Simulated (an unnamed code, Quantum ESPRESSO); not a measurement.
# TiRh and the pressure, program beside program

The cell as given:

```
CELL_PARAMETERS angstrom
3.11520 0.00000 0.00000
0.00000 3.11520 0.00000
0.00000 0.00000 3.11520
ATOMIC_POSITIONS crystal
Rh 0.00000 0.00000 0.00000
Ti 0.50000 0.50000 0.50000
```

The cell comes from a database or a generator and needn't be the stable form of this composition.

Kept alike: task relaxation of cell and atoms; functional PBEsol; k mesh 9 × 9 × 9; occupations fermi-dirac, width 0.05 eV; no spin polarisation. The mesh is that of the run's cell of 2 atoms. No spin-orbit coupling.

- A: unnamed code, all-electron LAPW, scalar-relativistic
- B: Quantum ESPRESSO, GBRV 1.5 PBEsol, cutoff 707 eV

| pressure (GPa) | A: volume (Å³/atom) | B: volume (Å³/atom) |
| --- | --- | --- |
| 0 | 14.490 | 14.490 |
| 5 | 14.160 | 14.164 |
| 10 | 13.869 | 13.872 |
| 20 | 13.361 | 13.368 |
| 30 | 12.934 | 12.942 |

Values hold for each row's relaxed cell, which stops near the pressure aimed at. The runs follow the start's structure, whether or not it is the stable one at these pressures.

Question: How large is the effect of the pressure, and do the programs agree on it?

Answer: From 0 to 30 GPa the volume moves by -1.556 in A, -1.548 in B (Å³/atom). Row by row the programs differ by 0.000 to 0.008, and over this span the shifts, as printed, agree within 1 %.

Wall-clock times with 2 atoms in the input: PBEsol cell relaxation in the unnamed code (5 runs), 65 to 77 s each on one thread of Intel Xeon at 2.5 GHz (Skylake/Cascade Lake). The times give a sense of scale. The hosts were shared, and the unnamed code was a development build. The version of Quantum ESPRESSO was 7.5.
